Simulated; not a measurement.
# Ni$_{3}$Ge: moving Ge off its site

Ni$_{3}$Ge, Pm-3m, a = 3.578 Å. The structure is a Materials Project entry; whether it is the stable form wasn't checked. The program: PBE, PAW, 420 eV, Γ-centred 14×14×14 mesh on 4 atoms, Gaussian smearing 0.15 eV; no spin polarisation.

```yaml
crystal:
  lattice:
    - [3.57792, 0.00000, 0.00000]
    - [0.00000, 3.57792, 0.00000]
    - [0.00000, 0.00000, 3.57792]
  atoms:
    - { symbol: Ni, position: [0.50000, 0.00000, 0.50000] }
    - { symbol: Ni, position: [0.00000, 0.50000, 0.50000] }
    - { symbol: Ni, position: [0.50000, 0.50000, 0.00000] }
    - { symbol: Ge, position: [0.00000, 0.00000, 0.00000] }
```

Atom 4 (Ge) moves by x along the unit vector (0.000, 0.000, 1.000), with its periodic images; all else is held. y is the free energy of the cell over the start, F the force along the path summed over the moved atoms. Symmetry makes y even in x.

```tsv
x (Å)	y (meV)	F (eV/Å)
-0.5000	?	?
-0.2500	194.2	1.64
0.0000	0.0	0.00
0.1250	46.5	-0.76
0.3750	465.9	-2.75
0.4375	657.7	-3.40
```

Q: Fit y = c2 x² + c4 x⁴ to the energies of the other rows, give the force constant, and predict energy and force of the missing row.

A: Least squares on the rows shown. y = 2955.4 x² + 2518.2 x⁴. The force constant is 2 c2 = 5.91 eV/Å² (for all images moving together, not for a lone atom). The force −dy/dx at the missing row is 4.21 eV/Å (computed 4.12). At x = -0.5000 the fit asked for gives 896.2 meV. The run gave 892.3 meV, so the fit is 3.9 meV too high, a small miss on the scale of the series.

Cost: 6 runs of about 1.8 core-minutes in all, on Intel Xeon 6975P-C (Granite Rapids) (shared hosts).